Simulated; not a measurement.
Crystal: MnIr.

```
Ir Mn
1.0
     2.72590    0.00000    0.00000
     0.00000    2.72590    0.00000
     0.00000    0.00000    3.64300
Ir Mn
1 1
Direct
  0.00000 0.00000 0.00000
  0.50000 0.50000 0.50000
```

Base run:

* Program: an electronic-structure code
* Functional: PBEsol
* Potentials or basis: built-in PAW
* Cutoff: 420 eV (not typed: the program's choice for these potentials)
* k mesh: 10 × 10 × 7
* Occupations: fermi-dirac, width 0.05 eV
* Spin: collinear spin, ferromagnetic start
* Starting moments: [0.6, 4.0] μB

Its results: band gap on the k mesh none (metal or under the smearing width); pressure -20.2 GPa; net moment 1.56 μB per cell; site moments Ir -0.13; Mn +1.69 μB.

Q: The run is repeated on the same cell with these changes: functional from PBEsol to revPBE. What comes out?

A: Band gap on the k mesh none (metal or under the smearing width); pressure 4.1 GPa; net moment 2.65 μB per cell; site moments Ir -0.11; Mn +2.74 μB.

revPBE binds less tightly than PBEsol, so the same cell stands under more pressure.

Caveats: spin-orbit coupling is left out, which moves the levels of the heavy elements; the PAW data sets come from PBE, with cores solved anew for the run's functional, which leaves a small shift of forces and pressure; the starting moments weren't kept; so large a pressure means that the cell lies far from this level's equilibrium, or that cutoff or potentials fall short (some runs).

Wall-clock times with 2 atoms in the input: PBEsol band structure, 15 s; revPBE band structure, 75 s. They ran on 2 threads of Intel Xeon at 2.5 GHz (Skylake/Cascade Lake). Launch command: `dft run input.yaml --threads 2 --pin off --max-ram 5632MiB --backend cpu --events-out ev --progress --plain --runs-dir out`. The times give a sense of scale, and aren't a controlled comparison. The hosts were shared, and the program was a development build.
